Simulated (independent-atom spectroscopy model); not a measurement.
Simulated ion backscattering from a thin film (Rutherford cross sections with L'Ecuyer screening, mean atomic weights, no energy loss or resonances); ideal resolution, and atoms about as light as the ion give no peak. Conditions: 2 MeV ⁴He ions, scattering angle 150°.

Q: Every element of the compound shows at least one peak. Which elements are present, and in what ratio?

```
energy (keV)  relative intensity
         169                0.92
         770                24.0
        1463               100.0
```

In this model the signal per atom, relative to the largest, is 0.00920 for the peak at 169, 0.120 for the peak at 770, 1.00 for the peak at 1463.

A: LiTiO₂. Assignments: 169 Li, 770 O, 1463 Ti. Intensity over signal per atom gives Li 0.92/0.00920 ≈ 100, O 24.0/0.120 ≈ 200, Ti 100.0/1.00 ≈ 100, in the ratio 1 : 2 : 1.
